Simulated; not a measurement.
# A vibration from a frozen displacement in CsBr

All numbers below come from DFT r2SCAN, scalar-relativistic, plane waves, PAW. Cutoff 500 eV, Γ-centred 6×6×6 k-points, Gaussian smearing of 0.05 eV. Spin–orbit coupling is left out, which matters for the heavy elements here. No spin polarisation. Energies are free energies at this smearing, counted from the undisturbed cell; pressure is positive in compression.

Reference structure (as given, not relaxed at this level; it stands at 0.4 GPa):

```
CELL_PARAMETERS angstrom
4.28600 0.00000 0.00000
0.00000 4.28600 0.00000
0.00000 0.00000 4.28600
ATOMIC_POSITIONS crystal
Cs 0.00000 0.00000 0.00000
Br 0.50000 0.50000 0.50000
```

Every Cs atom is moved by x along the Cartesian unit vector (1.000, 0.000, 0.000); the cell and all other atoms stay fixed. The cell's volume is 78.73 Å³; the moved atoms weigh 132.905 u together and the others 79.904 u. Some rows repeat others by symmetry and weren't run.

| x (Å) | ΔE (meV/cell) | total force on the moved atoms along the move (eV/Å) | pressure (GPa) |
| --- | --- | --- | --- |
| -0.2000 | 20.41 | 0.2052 | 0.6323 |
| -0.1750 | 15.61 | 0.1788 | 0.5858 |
| -0.1500 | 11.46 | 0.1531 | 0.5455 |
| -0.1250 | 7.95 | 0.1277 | 0.5113 |
| -0.1000 | 5.09 | 0.1019 | 0.4834 |
| -0.0750 | 2.86 | 0.0761 | 0.4616 |
| -0.0500 | 1.27 | 0.0508 | 0.4461 |
| -0.0250 | 0.32 | 0.0257 | 0.4367 |
| 0.0000 | 0.00 | 0.0000 | 0.4336 |
| 0.0250 | 0.32 | -0.0257 | 0.4367 |
| 0.0500 | 1.27 | -0.0508 | 0.4461 |
| 0.0750 | 2.86 | -0.0761 | 0.4616 |
| 0.1000 | 5.09 | -0.1019 | 0.4834 |
| 0.1250 | 7.95 | -0.1277 | 0.5113 |
| 0.1500 | 11.46 | -0.1531 | 0.5455 |
| 0.1750 | 15.61 | -0.1788 | 0.5858 |
| 0.2000 | 20.41 | -0.2052 | 0.6323 |

Q: What frequency belongs to this motion?

A: The force constant is k = −dF/dx = 1.028 eV/Å², from the parabola through x = -0.0250, 0 and 0.0250. In every cell the moved atoms swing against the rest, so the mass is μ = m₁m₂/(m₁ + m₂) = 49.902 u, and ν̃ = 521.5 cm⁻¹ × √(|k|/μ) = 75 cm⁻¹. To first order in x, and within 1 %, the force on every atom lies along the move and, within each of the two groups, in proportion to the atom's mass, so this is itself a mode at the zone centre of this cell, taken without macroscopic field (the transverse frequency in a polar insulator).

Q: How far does the harmonic law reach?

A: At x = -0.200 Å, kx²/2 = 20.56 meV against the computed 20.41 meV (-0.7 %): the well is still close to harmonic there.

Run times: 9 of the runs behind this (r2SCAN single point; inputs of 2 atoms) needed 6.9 to 9.8 s of wall time each (median 7.6 s), on one thread of AMD EPYC 7R43 (Zen 3) or Arm Neoverse N1. Launch command of the longest: `dft run input.yaml --threads 1 --pin off --max-ram 2560MiB --backend cpu --events-out ev --progress --plain --runs-dir out`. The hosts were shared, and the program was a development build.
